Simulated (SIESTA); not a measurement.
Crystal: AlRh.

```
Rh Al
1.0
     2.97732    0.00000    0.00000
     0.00000    2.97732    0.00000
     0.00000    0.00000    2.97732
Rh Al
1 1
Direct
  0.50000 0.50000 0.50000
  0.00000 0.00000 0.00000
```

The cell comes from a database or a generator and needn't be the stable form of this composition.

* Program: SIESTA 5.4.2
* Task: single point
* Functional: PBEsol
* Potentials or basis: PseudoDojo 0.4 standard (PBEsol files)
* Basis: DZP (energy shift 0.003 Ry; two zetas on semicore shells)
* Grid cutoff: 800 Ry
* Energy shift: 0.003 Ry
* k mesh: 9 × 9 × 9
* Occupations: fermi-dirac, width 0.05 eV
* Spin: no spin polarisation

On this cell: pressure 0.0 GPa; largest force zero by symmetry; band gap on the k mesh none (metal or under the smearing width).

The same run follows on a disturbed copy (atoms moved at random, drawn with an rms of 0.05 Å):

```xyz
2
Lattice="2.9773 0.0000 0.0000 0.0000 2.9773 0.0000 0.0000 0.0000 2.9773" Properties=species:S:1:pos:R:3 pbc="T T T"
Rh    1.5615    1.5565    1.5215
Al   -0.0215    0.0190    0.0046
```

Question: What does the disturbed cell give?

Answer: The energy (extrapolated to zero smearing) moves by +22.1 meV/atom; pressure 0.9 GPa; largest force 0.813 eV/Å; band gap on the k mesh none (metal or under the smearing width).

Forces on the atoms (eV/Å):
```
Rh  -0.692 -0.365 -0.213
Al   0.694  0.367  0.212
```

Stress tensor (GPa, compression positive):
```
0.67 0.78 0.46
0.78 1.02 0.24
0.46 0.24 1.13
```

Caveats: the basis of atomic orbitals isn't converged, which shifts pressures, moduli and gaps.

Timing: two timed runs behind this (PBEsol single point; inputs of 2 atoms) needed 3.1 min of wall time each, on one thread of Intel Xeon Platinum 8259CL (Skylake/Cascade Lake). Launch command of the longer: `siesta < AlRh.fdf > AlRh.out 2>&1`. The hosts were shared, so the times are rough.
